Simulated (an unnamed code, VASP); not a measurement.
## Two plane-wave programs on Cr

```
Cr
1.0
     0.00000    1.78913    1.78913
     1.78913    0.00000    1.78913
     1.78913    1.78913    0.00000
Cr
1
Direct
  0.00000 0.00000 0.00000
```

Alike in both runs: functional PBEsol; k mesh 26 × 26 × 26; occupations gaussian, width 0.1 eV; no spin polarisation.

The unnamed code relaxed the structure, and its values are those at the end. VASP's run is a single point on that final structure, the one shown.

```csv
,VASP,unnamed code
version,VASP 6.6.1,unnamed code
potentials or method,"VASP PAW PBE potentials, release 64 (Cr_pv)","scalar-relativistic, plane waves, PAW"
plane-wave cutoff (eV),520,420
valence electrons in the cell,12,14
```

```csv
,VASP,unnamed code,unnamed code less VASP
gap on the k mesh at the Fermi level (eV),none,none,-
pressure (GPa),-0.5,0.0,+0.52
```

A gap of «none» marks a metal or a gap that the smearing closes. The two sets of potentials don't hold the same shells in valence.

Caveats: the PAW data sets were made with another functional, which shifts forces and pressure a little (VASP); the run has no spin polarisation. Spin polarisation is off, so any magnetic state and its effect on volume and gap are missing.
